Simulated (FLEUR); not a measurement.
Runs of FLEUR MaX-R8.1 (later development tree) on LuN. It takes space group Fm-3m (No. 225, cubic). The conventional cell has a = 4.766 Å, b = 4.766 Å, c = 4.766 Å, α = 90.00°, β = 90.00°, γ = 90.00°. Lu (site symmetry m-3m) has 6 N at 2.38 Å as nearest neighbours. N (site symmetry m-3m) is surrounded by 6 Lu at 2.38 Å. 

| task | level | cell | max iterations | mixing factor | mixer | mixer history | density convergence | gap on the mesh (eV) | V0 of scaled cells (Å³/atom) | B0 (GPa) |
| --- | --- | --- | --- | --- | --- | --- | --- | --- | --- | --- |
| single point | PBEsol | as given | 60 | 0.05 | Anderson | 15 | 1e-05 me/bohr^3 | none | - | - |
| equation of state | PBE | as given | - | - | - | - | - | - | 13.50 | 170 |
| single point | PBE | as given | 60 | 0.05 | Anderson | 15 | 1e-05 me/bohr^3 | none | - | - |
| single point | PBE | atoms moved at random, drawn with an rms of 0.05 Å | 60 | 0.05 | Anderson | 15 | 1e-05 me/bohr^3 | none | - | - |
| equation of state | PBEsol | as given | - | - | - | - | - | - | (a) | 183 |

Alike in all rows: potentials or basis all-electron, FLAPW; no spin polarisation; k mesh 10 × 10 × 10; smearing fermi-dirac 0.05 eV; kmax 4.65 1/bohr.

Task: Fill in the values left out.

Result: (a) 12.99.

A k mesh can miss the band edges, and the runs leave out spin-orbit coupling on Lu.

A gap of «none» marks a metal or a gap under the smearing width.

Wall times with 2 atoms in the input, where recorded: PBEsol single point, 42 s on one thread of Arm Neoverse V2; PBE single point (2 runs), 47 s to 20 min each on one thread of Intel Xeon 6975P-C (Granite Rapids). Launch command: `inpgen -f crystal.txt -profile fastHighL; fleur_MPI`. The times give a sense of scale, and aren't a controlled comparison. The hosts were shared with other jobs, which can slow a run.
